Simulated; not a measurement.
CaPtO₃, settings compared

The input file (plane waves):

```yaml
crystal:
  lattice:
    - [3.112219, 0.0, 0.0]
    - [1.556109, -4.938575, 0.0]
    - [0.0, 0.0, -7.320072]
  atoms:
    - { symbol: O, position: [0.916, 0.168, 0.75] }
    - { symbol: O, position: [0.084, 0.832, 0.25] }
    - { symbol: Ca, position: [0.2508, 0.4984, 0.75] }
    - { symbol: Ca, position: [0.7492, 0.5016, 0.25] }
    - { symbol: O, position: [0.6245, 0.751, 0.9553] }
    - { symbol: O, position: [0.3755, 0.249, 0.4553] }
    - { symbol: O, position: [0.3755, 0.249, 0.0447] }
    - { symbol: O, position: [0.6245, 0.751, 0.5447] }
    - { symbol: Pt, position: [0.0, 0.0, 0.0] }
    - { symbol: Pt, position: [0.0, 0.0, 0.5] }
  symmetry: { tolerance: 0.0003 }
kpoints:
  mp_grid: { grid: [6, 6, 3], shift: [0, 0, 0] }
magnetization:
  spin_polarized: false
scf:
  occupations: { method: fermi_dirac, width: 0.0849 }
hamiltonian:
  pseudopotentials: { kind: paw }
  xc: pbe
basis:
  ecutwfc: 420
output:
  forces: true
  stress: true
  eigenvalues: true
```

The command:

```bash
dft run input.yaml --threads 1 --pin off --max-ram 2560MiB --backend cpu --events-out ev --progress --plain --runs-dir out
```

Origin of the cell: a database entry, scaled a little.

Output of this run (shortened):

```
SCF iter   1: F=—  HF=-32085.086888 eV  Δρ=5.43e-3  dr2=1.79e-2  defer=25
SCF iter   2: F=—  HF=-32085.088002 eV  Δρ=2.56e-3  dr2=4.32e-3  defer=35
SCF iter   3: F=—  HF=-32085.088024 eV  Δρ=6.32e-4  dr2=3.51e-4  defer=14
SCF iter   4: F=—  HF=-32085.088003 eV  Δρ=1.50e-4  dr2=2.34e-5  defer=14
SCF iter   5: F=—  HF=-32085.087973 eV  Δρ=4.16e-5  dr2=1.36e-6  defer=14
SCF iter   6: F=—  HF=-32085.087973 eV  Δρ=1.12e-5  dr2=1.20e-7  defer=14
SCF iter   7: F=-32085.087973 eV  HF=-32085.087973 eV  Δρ=2.33e-6  dr2=4.72e-9
SCF 1 converged in 7 iterations: F = -32085.087973 eV  dr2 = 4.72e-9
SCF converged after 7 iterations
Free energy (F): -32085.087973 eV
Harris-Foulkes:  -32085.087973 eV  (|F-HF|=1.67e-9)
Internal energy: -32085.087889 eV  (E = F + TS)
E sigma→0 (E₀):  -32085.087931 eV
Entropy (-TS):   -0.000084 eV (-0.008 meV/atom)
Fermi energy:    13.373900 eV
--- Per-component energies (eV) ---
  E_band       = -684.169949
  E_kinetic    = 2887.965323
  E_local      = -7294.125348  (includes V_loc(G=0)·N_el)
  E_nonlocal   = 814.423643
  E_hartree    = 2670.868728
  E_xc         = -1243.952624
  E_vxc        = -1517.553899  (∫ρ·V_xc dr)
  E_paw        = -21571.058776  (= ΣΔE_a)
  E_vpaw       = -916.632985  (= ΣTr[D̂ρ^β])
  E_aug_tail   = 0.015357  (compensation charges beyond the density's cutoff)
  E_ewald      = -8349.224193
  E_smearing   = -0.000084  (= −TS)
  Σ components = -32085.087973   (vs F -32085.087973, Δ=0.00e0)
--- Forces (eV/Å), atoms counted from 1 ---
  atom   1  O     -0.000000    -0.064166     0.000000
  atom   2  O      0.000000     0.064166    -0.000000
  atom   3  Ca    -0.000000    -0.231095    -0.000000
[… 2 lines left out …]
  atom   6  O     -0.000000    -1.061998     0.372910
  atom   7  O     -0.000000    -1.061998    -0.372910
  atom   8  O      0.000000     1.061998    -0.372910
  atom   9  Pt    -0.000000     0.000000     0.000000
  atom  10  Pt    -0.000000     0.000000    -0.000000
  max |Σ_I F_I| component: 5.55e-17 eV/Å
--- Stress (GPa, compression-positive) ---
       15.508868      -0.000000       0.000000
       -0.000000      11.011139      -0.000000
        0.000000      -0.000000       7.010023
  P = ⅓ Tr σ = 11.1767 GPa (111.767 kbar)
```

The same input was run again with these changes:

1. `kpoints.mp_grid.shift` [0, 0, 0] → [0.5, 0.5, 0.5]
2. `magnetization` { spin_polarized: false } → { spin_polarized: true } (starts: flip); typed moments: none
3. `hamiltonian.xc` pbe → pbesol; typed moments: none
4. `basis.ecutrho_ratio` default → 2; `scf.max_iter` default → 60

```
 run        end  SCF iterations  P (GPa)  max force component (eV/Å)  moment (μB)  ΔE(σ→0) (meV/atom)
base  converged               7    11.18                       1.062            –                   0
   1  converged               7    11.18                       1.063            –               -0.14
   2  converged              14    11.18                       1.062         0.00                0.00
   3  converged               7     3.34                       0.777            –                   –
   4  converged               7    11.80                       1.069            –               -3.62
```

Energies are compared only where functional, datasets, charge and starting cell are the same.

Not properties of the system: run 4 (a density cutoff below four times the waves').

Caveats of the base run: no spin-orbit coupling, though heavy elements are present.

Run 1: the k mesh keeps only part of the crystal's symmetry.
Run 2: spin is on but no moment was typed.
Run 4: the cutoff lies below the datasets' advice.

The base run ran for 5.7 s on 1 thread of Intel(R) Xeon(R) Platinum 8559C (Emerald Rapids), on a shared host, peak memory 0.47 GiB, from the program's own first density.
